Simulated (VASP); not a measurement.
# CsH (Fm-3m) in VASP: further runs, part 2 of 2

VASP 6.6.1. Earlier steps stand in the parts before.

### Step 4. Electric field gradients, PBE (volume scaled by 0.95, crystal datasets)

The input, INCAR:

```
SYSTEM = CsH
PREC = Accurate
ENCUT = 520
EDIFF = 1E-8
ISMEAR = -1
SIGMA = 0.03
LREAL = .False.
LASPH = .True.
NELM = 80
ALGO = Normal
ISIF = 2
LWAVE = .False.
LCHARG = .False.
GGA = PE
LEFG = .True.
NBANDS = 12
```

The input, KPOINTS:

```
Automatic mesh
0
Gamma
  8 8 8
  0 0 0
```

The input, POSCAR:

```
CsH
1.0
    0.0000000000      3.1339556611      3.1339556611
    3.1339556611      0.0000000000      3.1339556611
    3.1339556611      3.1339556611      0.0000000000
Cs H
1 1
Direct
    0.0000000000      0.0000000000      0.0000000000
    0.5000000000      0.5000000000      0.5000000000
```

Potentials or basis: VASP PAW PBE potentials, release 64 (Cs_sv, H).

Started as:

```bash
cat potpaw_PBE.64/Cs_sv/POTCAR potpaw_PBE.64/H/POTCAR > POTCAR
mpirun -np 1 vasp_std > vasp.out
```

OUTCAR:

```text
SYSTEM = CsH
   PREC = Accurate
   ENCUT = 520
   EDIFF = 1E-8
   ISMEAR = -1
   LREAL = .False.
   LASPH = .True.
   NELM = 80
   ISIF = 2
   GGA = PE

 ion  position               nearest neighbor table
   1  0.000  0.000  0.000-
   2  0.500  0.500  0.500-

  LATTYP: Found a face centered cubic cell.
 ALAT       =     6.2679113222

  Lattice vectors:

 A1 = (   0.0000000000,   3.1339556611,   3.1339556611)
 A2 = (   3.1339556611,   0.0000000000,   3.1339556611)
 A3 = (   3.1339556611,   3.1339556611,   0.0000000000)

[... 570 lines left out ...]
  FREE ENERGIE OF THE ION-ELECTRON SYSTEM (eV)
  ---------------------------------------------------
  free  energy   TOTEN  =        -4.5376385927 eV

  energy  without entropy=       -4.5376385927  energy(sigma->0) =       -4.53763859

 Electric field gradients (V/A^2)
---------------------------------------------------------------------
 ion       V_xx      V_yy      V_zz      V_xy      V_xz      V_yz
---------------------------------------------------------------------
   1      -0.000     0.000    -0.000    -0.000    -0.000    -0.000
   2       0.000     0.000     0.000     0.001     0.001     0.001
---------------------------------------------------------------------

 Electric field gradients after diagonalization (V/A^2)
 (convention: |V_zz| > |V_xx| > |V_yy|)
----------------------------------------------------------------------
 ion       V_xx      V_yy      V_zz     asymmetry (V_yy - V_xx)/ V_zz
----------------------------------------------------------------------
   1       0.000     0.000    -0.001       0.000
   2      -0.001    -0.001     0.002       0.000
----------------------------------------------------------------------

           NMR quadrupolar parameters

 Cq : quadrupolar parameter    Cq=e*Q*V_zz/h
 eta: asymmetry parameters     (V_yy - V_xx)/ V_zz
 Q  : nuclear electric quadrupole moment in mb (millibarn)
----------------------------------------------------------------------
 ion       Cq(MHz)       eta       Q (mb)
----------------------------------------------------------------------
   1      -0.000       0.000       1.000
   2       0.000       0.000       1.000
----------------------------------------------------------------------
```

OSZICAR:

```text
N       E                     dE             d eps       ncg     rms          rms(c)
DAV:   1     0.448238788776E+02    0.44824E+02   -0.41411E+03   696   0.692E+02
DAV:   2    -0.147545245524E+01   -0.46299E+02   -0.43635E+02   888   0.112E+02
DAV:   3    -0.535811059469E+01   -0.38827E+01   -0.38739E+01   892   0.347E+01
DAV:   4    -0.539214209747E+01   -0.34032E-01   -0.34029E-01   788   0.374E+00
DAV:   5    -0.539226123383E+01   -0.11914E-03   -0.11914E-03   884   0.232E-01    0.383E+00
DAV:   6    -0.466493507787E+01    0.72733E+00   -0.55327E-01   812   0.300E+00    0.162E+00
DAV:   7    -0.451634669958E+01    0.14859E+00   -0.65799E-01   788   0.285E+00    0.676E-01
DAV:   8    -0.454741724564E+01   -0.31071E-01   -0.81012E-02   788   0.121E+00    0.455E-01
DAV:   9    -0.453726061206E+01    0.10157E-01   -0.18830E-02   792   0.608E-01    0.375E-02
DAV:  10    -0.453754773363E+01   -0.28712E-03   -0.28389E-03   740   0.210E-01    0.265E-02
DAV:  11    -0.453766961473E+01   -0.12188E-03   -0.30261E-04   772   0.823E-02    0.296E-02
DAV:  12    -0.453763679142E+01    0.32823E-04   -0.94083E-05   788   0.465E-02    0.154E-03
DAV:  13    -0.453763825359E+01   -0.14622E-05   -0.86051E-06   796   0.130E-02    0.121E-03
DAV:  14    -0.453763860187E+01   -0.34829E-06   -0.10864E-07   844   0.205E-03    0.747E-04
DAV:  15    -0.453763857690E+01    0.24970E-07   -0.58768E-09   800   0.417E-04    0.554E-04
DAV:  16    -0.453763859065E+01   -0.13749E-07   -0.63970E-09   456   0.355E-04    0.167E-04
DAV:  17    -0.453763859267E+01   -0.20182E-08   -0.86670E-10   368   0.164E-04
   1 F= -.45376386E+01 E0= -.45376386E+01  d E =-.494456E-11
```

stdout:

```text
POSCAR found type information on POSCAR CsH
 POSCAR found :  2 types and       2 ions
 scaLAPACK will be used
 LDA part: xc-table for (Slater+PW92), standard interpolation
 POSCAR, INCAR and KPOINTS ok, starting setup
 FFT: planning ... GRIDC
 FFT: planning ... GRID_SOFT
 FFT: planning ... GRID
 WAVECAR not read
 entering main loop
ion   1

ion   2
```

Wall time 19 s (1 thread of AMD EPYC 9R45 (Zen 5), shared host); peak memory 0.18 GiB.

What came out:

- Free energy: -4.5376 eV
- Pressure: 0.9 GPa
- Band gap on the k mesh: 2.25 eV, direct

Electric field gradients, principal values (V/Å²):
```tsv
atom	Vxx	Vyy	Vzz
1 Cs	0.000	0.000	-0.001
2 H	-0.001	-0.001	0.002
```

Caveat: spin-orbit coupling is left out, which moves the levels of the heavy elements.

### Step 5. Electric field gradients, PBE

The input, INCAR:

```
ALGO     = Normal         # electronic algorithm
EDIFF    = 1E-8           # SCF threshold, eV
ENCUT    = 520            # plane-wave cutoff, eV
GGA      = PE             # functional
ISIF     = 2              # what is computed and relaxed
ISMEAR   = -1             # smearing method
LASPH    = T              # aspherical terms in the spheres
LCHARG   = F              # write CHGCAR
LEFG     = T            
LREAL    = F              # projectors in reciprocal space
LWAVE    = F              # write WAVECAR
NBANDS   = 12             # bands
NELM     = 100            # most SCF steps
PREC     = Accurate       # precision mode
SIGMA    = 0.03           # smearing width, eV
```

The input, KPOINTS:

```
k-points
0
Gamma
  8 8 8
```

The input, POSCAR:

```
CsH
1.0
    0.0000000000      3.1880000000      3.1880000000
    3.1880000000      0.0000000000      3.1880000000
    3.1880000000      3.1880000000      0.0000000000
Cs H
1 1
Direct
    0.0000000000      0.0000000000      0.0000000000
    0.5000000000      0.5000000000      0.5000000000
```

Potentials or basis: VASP PAW PBE potentials, release 64 (Cs_sv, H).

Started as:

```bash
cat potpaw_PBE.64/Cs_sv/POTCAR potpaw_PBE.64/H/POTCAR > POTCAR
mpirun -np 1 vasp_std > vasp.out
```

OUTCAR:

```text
EDIFF = 1E-8
   ENCUT = 520
   GGA = PE
   ISIF = 2
   ISMEAR = -1
   LASPH = T
   LREAL = F
   NELM = 100
   PREC = Accurate

 ion  position               nearest neighbor table
   1  0.000  0.000  0.000-
   2  0.500  0.500  0.500-

  LATTYP: Found a face centered cubic cell.
 ALAT       =     6.3760000000

  Lattice vectors:

 A1 = (   0.0000000000,   3.1880000000,   3.1880000000)
 A2 = (   3.1880000000,   0.0000000000,   3.1880000000)
 A3 = (   3.1880000000,   3.1880000000,   0.0000000000)

Analysis of symmetry for initial positions (statically):
[... 574 lines left out ...]

  energy  without entropy=       -4.5496122039  energy(sigma->0) =       -4.54961220

 Electric field gradients (V/A^2)
---------------------------------------------------------------------
 ion       V_xx      V_yy      V_zz      V_xy      V_xz      V_yz
---------------------------------------------------------------------
   1      -0.000     0.000     0.000     0.000     0.000     0.000
   2       0.000    -0.000    -0.000     0.001     0.001     0.001
---------------------------------------------------------------------

 Electric field gradients after diagonalization (V/A^2)
 (convention: |V_zz| > |V_xx| > |V_yy|)
----------------------------------------------------------------------
 ion       V_xx      V_yy      V_zz     asymmetry (V_yy - V_xx)/ V_zz
----------------------------------------------------------------------
   1      -0.000    -0.000     0.000       0.000
   2      -0.001    -0.001     0.001       0.000
----------------------------------------------------------------------

           NMR quadrupolar parameters

 Cq : quadrupolar parameter    Cq=e*Q*V_zz/h
 eta: asymmetry parameters     (V_yy - V_xx)/ V_zz
 Q  : nuclear electric quadrupole moment in mb (millibarn)
----------------------------------------------------------------------
 ion       Cq(MHz)       eta       Q (mb)
----------------------------------------------------------------------
   1       0.000       0.000       1.000
   2       0.000       0.000       1.000
----------------------------------------------------------------------
```

OSZICAR:

```text
N       E                     dE             d eps       ncg     rms          rms(c)
DAV:   1     0.454945821513E+02    0.45495E+02   -0.41413E+03   696   0.683E+02
DAV:   2    -0.171454100478E+01   -0.47209E+02   -0.44433E+02   888   0.117E+02
DAV:   3    -0.536013665978E+01   -0.36456E+01   -0.36378E+01   856   0.345E+01
DAV:   4    -0.539046403137E+01   -0.30327E-01   -0.30325E-01   812   0.361E+00
DAV:   5    -0.539057480921E+01   -0.11078E-03   -0.11078E-03   872   0.225E-01    0.379E+00
DAV:   6    -0.467094153922E+01    0.71963E+00   -0.55926E-01   816   0.288E+00    0.159E+00
DAV:   7    -0.452717545334E+01    0.14377E+00   -0.65355E-01   784   0.274E+00    0.680E-01
DAV:   8    -0.455986699441E+01   -0.32692E-01   -0.82262E-02   796   0.117E+00    0.471E-01
DAV:   9    -0.454919104441E+01    0.10676E-01   -0.19891E-02   804   0.600E-01    0.389E-02
DAV:  10    -0.454950915030E+01   -0.31811E-03   -0.30482E-03   744   0.211E-01    0.277E-02
DAV:  11    -0.454964517238E+01   -0.13602E-03   -0.35005E-04   772   0.857E-02    0.312E-02
DAV:  12    -0.454961032461E+01    0.34848E-04   -0.10629E-04   780   0.484E-02    0.180E-03
DAV:  13    -0.454961182022E+01   -0.14956E-05   -0.94473E-06   804   0.134E-02    0.146E-03
DAV:  14    -0.454961220294E+01   -0.38272E-06   -0.11881E-07   868   0.210E-03    0.852E-04
DAV:  15    -0.454961218315E+01    0.19787E-07   -0.10559E-08   804   0.574E-04    0.607E-04
DAV:  16    -0.454961220191E+01   -0.18764E-07   -0.78823E-09   588   0.390E-04    0.193E-04
DAV:  17    -0.454961220390E+01   -0.19809E-08   -0.94880E-10   368   0.164E-04
   1 F= -.45496122E+01 E0= -.45496122E+01  d E =-.197357E-11
```

stdout:

```text
POSCAR found type information on POSCAR CsH
 POSCAR found :  2 types and       2 ions
 scaLAPACK will be used
 LDA part: xc-table for (Slater+PW92), standard interpolation
 POSCAR, INCAR and KPOINTS ok, starting setup
 FFT: planning ... GRIDC
 FFT: planning ... GRID_SOFT
 FFT: planning ... GRID
 WAVECAR not read
 entering main loop
ion   1

ion   2
```

It took 18 s on 1 thread of AMD EPYC 9R45 (Zen 5), shared host; peak memory 0.17 GiB.

What came out:

- Free energy: -4.5496 eV
- Pressure: 0.3 GPa
- Band gap on the k mesh: 2.31 eV, direct

Levels at points of the mesh, in eV from the valence-band top:
| k point | band 2 | band 3 | band 4 | band 5 | band 6 | band 7 | band 8 | band 9 |
| --- | --- | --- | --- | --- | --- | --- | --- | --- |
| (0.00, 0.00, 0.00) | -7.90 | -7.90 | -7.90 | -1.70 | 5.23 | 5.23 | 5.23 | 5.88 |
| (0.50, 0.00, 0.00) | -8.72 | -7.99 | -7.99 | 0.00 | 2.31 | 4.78 | 4.78 | 7.43 |
| (0.50, 0.50, 0.00) | -8.60 | -8.16 | -8.16 | -1.15 | 3.20 | 5.71 | 7.98 | 8.39 |

Electric field gradients, principal values (V/Å²):
| atom | Vxx | Vyy | Vzz |
| --- | --- | --- | --- |
| 1 Cs | 0.000 | 0.000 | 0.000 |
| 2 H | -0.001 | -0.001 | 0.001 |

Caveat: spin-orbit coupling is left out, which moves the levels of the heavy elements.

### Step 6. Overview

```tsv
task	level	potentials or basis	cell	k mesh for the DOS	occupations for the DOS	gap on the mesh (eV)	pressure (GPa)
electric field gradients	LDA	VASP PAW LDA potentials, release 64 (Cs_sv, H)	as given	-	-	1.94	-1.2
density of states	PBE	VASP PAW PBE potentials, release 64 (Cs_sv, H)	as given	12 × 12 × 12	tetrahedron	-	-
electric field gradients	PBE	VASP PAW PBE potentials, release 64 (Cs_sv, H)	volume scaled by 0.95, crystal datasets	-	-	2.25	0.9
electric field gradients	PBE	VASP PAW PBE potentials, release 64 (Cs_sv, H)	as given	-	-	2.31	0.3
```

Alike in all rows: no spin polarisation; k mesh 8 × 8 × 8; cutoff (eV) 520; smearing fermi-dirac 0.03 eV.

Caveats: spin-orbit coupling is left out, which moves the levels of the heavy elements (some runs).

Total energies depend on the potentials used, so only differences within one code and one set of settings carry meaning.
